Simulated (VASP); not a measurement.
# LiPd: equation of state with PBE

Crystal: LiPd.

```xyz
2
Lattice="2.7673 0.0000 0.0000 -1.3837 2.3966 0.0000 0.0000 0.0000 4.1306" Properties=species:S:1:pos:R:3 pbc="T T T"
Pd    0.0000    1.5977    2.0653
Li    0.0000    0.0000    0.0000
```

| Quantity | Value |
| --- | --- |
| Program | VASP 6.6.1 |
| Task | equation of state |
| Functional | PBE |
| Potentials or basis | VASP PAW PBE potentials, release 64 (Pd, Li_sv) |
| Cutoff | 520 eV |
| k mesh | 11 × 11 × 7 |
| Occupations | fermi-dirac, width 0.05 eV |
| Spin | no spin polarisation |
| Further INCAR settings | ALGO = Normal; EDIFF = 1e-07; NBANDS = 14 |

```yaml
Equilibrium_volume: 14.11 Å³/atom
Bulk_modulus_at_fixed_shape_and_positions: 82 GPa
Pressure_derivative_of_the_bulk_modulus: 4.9
```

Energy against volume, from the lowest point:
| volume (Å³/atom) | energy (meV/atom) |
| --- | --- |
| 12.875 | 32.64 |
| 13.149 | 18.81 |
| 13.423 | 9.05 |
| 13.697 | 2.92 |
| 13.971 | 0.02 |
| 14.245 | 0.00 |
| 14.519 | 2.54 |

All runs of the series together: 99 s on 1 thread of AMD EPYC 9R45 (Zen 5), on a shared host.

Caveat: the cutoff is under 1.25 times the usual one of these potentials, so pressure, stress and relaxed cells hold a basis-set (Pulay) error; the cell was scaled at fixed shape and fractional positions, which overstates the stiffness of a crystal with free parameters, most of all of layers and chains.
